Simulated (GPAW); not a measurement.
The system is YSb.

```
Sb Y
1.0
     0.00000    3.09500    3.09500
     3.09500    0.00000    3.09500
     3.09500    3.09500    0.00000
Sb Y
1 1
Direct
  0.00000 0.00000 0.00000
  0.50000 0.50000 0.50000
```

Base run:

* Program: GPAW 26.7.0
* Functional: LDA
* Potentials or basis: the program's PAW data sets (release 1.2.1) made for this functional
* Cutoff: 450 eV
* Basis: pw
* k mesh: 6 × 6 × 6
* Occupations: fermi-dirac, width 0.05 eV
* Spin: no spin polarisation

Its results: band gap on the k mesh none (metal or under the smearing width); pressure -5.0 GPa.

Q: The run is repeated on the same cell with these changes: functional from LDA to PBE; potentials or basis from the program's PAW data sets (release 1.2.1) made for this functional to GPAW PAW data sets (gpaw-data 1.2.1). What comes out?

A: Band gap on the k mesh none (metal or under the smearing width); pressure -0.6 GPa.

Caveats: the cutoff is short for stress and forces, so pressures can be off by a GPa or more.

Wall-clock times with 2 atoms in the input: PBE single point, 10 s on one thread of Arm Neoverse V2; LDA single point, 12 s on one thread of Intel Xeon Platinum 8259CL (Skylake/Cascade Lake). This isn't a like-for-like benchmark. The hosts were shared with other jobs, which can slow a run.
